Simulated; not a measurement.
The cell is the one relaxed in the Materials Project (mp-1948), not relaxed further here; entries there can be hypothetical. The listed cell was then made from it by scaling, straining or moving an atom.

LaAg: DFT, PBEsol, PAW with the program's default frozen-core files, scalar-relativistic. What sets it apart from a plain run of this crystal: atom 2 (Ag) moved by (0.0173, 0.0173, 0.0173) Å.

```yaml
crystal:
  lattice:
    - [3.80798897, 0.0, 0.0]
    - [0.0, 3.80798897, 0.0]
    - [0.0, 0.0, 3.81828074]
  atoms:
    - { symbol: La, position: [0.5, 0.5, 0.5] }
    - { symbol: Ag, position: [0.0045485951, 0.0045485951, 0.0045363349] }
kpoints:
  mp_grid: { grid: [10, 10, 10] }
scf:
  occupations: { method: fermi_dirac, width: 0.05 }
hamiltonian:
  xc: pbesol
  pseudopotentials: { kind: paw }
output:
  forces: true
  stress: true
  eigenvalues: true
  efg: { contact_densities: true }
```

Output (standing set-up lines are left out):

```
Symmetry: 2 space group operations
Space group: Cm (ITA 8), of the structure as read, at distance tolerance 3.8e-5 Å
k-points: 282 of 1000 (time reversal used)
SCF iter   1: F=—  HF=-13683.957102 eV  |F-HF|=—  |Δ(HF+E_count)|=         —  Δρ=5.85e-3  dr2=1.74e-2  ethr=1.77e-3  ⟨swp⟩=3.4  Hψ=20594  notcnv=0
preconditioner: auto → Kerker (q_TF=auto, 2.463 Å⁻¹)  [metal: Δε(μ)=0.024 eV  Ē_g=8.760 eV  σ=0.050 eV  W_gap=0.12  n_scr=18 (ndim 8)  ℏωp=22.3 eV  f_vac=0.000  D(μ)=2.36/eV (n_scr^D=18)]
SCF iter   2: F=—  HF=-13683.953017 eV  |F-HF|=—  |Δ(HF+E_count)|=   4.09e-3  Δρ=2.06e-3  dr2=2.75e-3  ethr=5.79e-5  ⟨swp⟩=2.1  Hψ=11236  notcnv=0
SCF iter   3: F=—  HF=-13683.952467 eV  |F-HF|=—  |Δ(HF+E_count)|=   5.50e-4  Δρ=1.19e-3  dr2=1.04e-3  ethr=9.15e-6  ⟨swp⟩=1.4  Hψ=5588  notcnv=0
SCF iter   4: F=—  HF=-13683.952132 eV  |F-HF|=—  |Δ(HF+E_count)|=   3.35e-4  Δρ=1.69e-4  dr2=1.74e-5  ethr=3.47e-6  ⟨swp⟩=2.4  Hψ=9506  notcnv=0
SCF iter   5: F=—  HF=-13683.952126 eV  |F-HF|=—  |Δ(HF+E_count)|=   5.59e-6  Δρ=4.18e-5  dr2=7.91e-7  ethr=5.79e-8  ⟨swp⟩=2.0  Hψ=7728  notcnv=0
SCF iter   6: F=-13683.952126 eV  HF=-13683.952126 eV  |F-HF|=3.93e-9  |Δ(HF+E_count)|=   3.81e-8  Δρ=6.38e-6  dr2=1.98e-8  ethr=3.33e-10  ⟨swp⟩=8.1  Hψ=26711  notcnv=0
SCF 1 converged in 6 iterations: F = -13683.952126 eV  dr2 = 1.98e-8
  greatest PAW one-centre occupation: 1.001 electrons in one spin orbital (limit 2), on the Ag atom at site 1 (counted from 0), in its partial waves of l = 0
SCF converged after 6 iterations
Free energy (F): -13683.952126 eV
Harris-Foulkes:  -13683.952126 eV  (|F-HF|=3.93e-9)
Internal energy: -13683.932053 eV  (E = F + TS)
E sigma→0 (E₀):  -13683.942089 eV
Entropy (-TS):   -0.020073 eV (-10.037 meV/atom)
Fermi energy:    12.700406 eV
--- Per-component energies (eV) ---
  E_band       = -357.429731
  E_kinetic    = 718.075919
  E_local      = -3362.972947  (includes V_loc(G=0)·N_el)
  E_nonlocal   = 178.007718
  E_hartree    = 1482.790163
  E_xc         = -321.482091
  E_vxc        = -380.840356  (∫ρ·V_xc dr)
  E_paw        = -9162.357645  (= ΣΔE_a)
  E_vpaw       = -475.279555  (= ΣTr[D̂ρ^β])
  E_aug_tail   = 0.000286  (compensation charges beyond the density's cutoff)
  E_ewald      = -3216.485704
  E_core_change = 0.492249  (= ΣΔE_core)
  E_smearing   = -0.020073  (= −TS)
  E_closure    = 0.000000  (closes the sum)
  Σ components = -13683.952126   (vs F -13683.952126, Δ=0.00e0)
--- Forces (eV/Å), atoms counted from 1 ---
  atom   1  La     0.03260600     0.03260600     0.03260843
  atom   2  Ag    -0.03260513    -0.03260513    -0.03260732
  max |Σ_I F_I| component: 1.11e-6 eV/Å
--- Stress (GPa, compression-positive) ---
       -2.395893       0.005810       0.005846
        0.005810      -2.395893       0.005846
        0.005846       0.005846      -2.422513
  P = ⅓ Tr σ = -2.4048 GPa (-24.048 kbar)
--- PAW observables at the nuclei: V_zz in 10²¹ V/m², potentials from the cell's mean, atoms counted from 1 ---
  atom   1  La V_zz =    -0.195568   η = 0.0099   by run symmetry: allowed
            electrostatic potential = -9877.049451 V   contact ρ = 2244059.722917 e/Å³
  atom   2  Ag V_zz =    +0.016179   η = 0.7031   by run symmetry: allowed
            electrostatic potential = -7479.027746 V   contact ρ = 947051.498614 e/Å³
--- Band table (eV; the first three rows and the last of 282) ---
  k-point 0: bands = ["-79.5013", "-42.9807", "-42.9802", "-42.9800", "-20.3873", "-3.7559", "-3.7485", "-3.7484", "7.5097", "7.5528", "7.5534", "8.1625", "8.1630", "8.1672", "12.8788", "12.8881", "14.1924", "14.1978", "14.1979"]
  k-point 1: bands = ["-79.5013", "-42.9809", "-42.9802", "-42.9800", "-20.3820", "-3.8289", "-3.7436", "-3.7435", "7.5742", "7.6136", "7.6745", "8.1596", "8.1603", "8.1721", "12.8548", "12.9598", "14.1388", "14.1969", "14.1971"]
  k-point 2: bands = ["-79.5013", "-42.9814", "-42.9801", "-42.9800", "-20.3682", "-4.0136", "-3.7308", "-3.7306", "7.6300", "7.7719", "8.1346", "8.1537", "8.1543", "8.1845", "12.7896", "13.0380", "14.0016", "14.1882", "14.1902"]
  k-point 281: bands = ["-79.5012", "-42.9825", "-42.9820", "-42.9819", "-20.2262", "-4.2647", "-4.2646", "-4.2557", "8.0881", "8.0899", "8.0899", "8.5420", "8.5461", "11.0693", "11.0785", "11.0789", "12.7777", "14.2386", "14.2386"]
```

Cost: the run behind this (2 atoms in its input) took 13 s (wall time) on one thread (processor not recorded). The program was a development build.
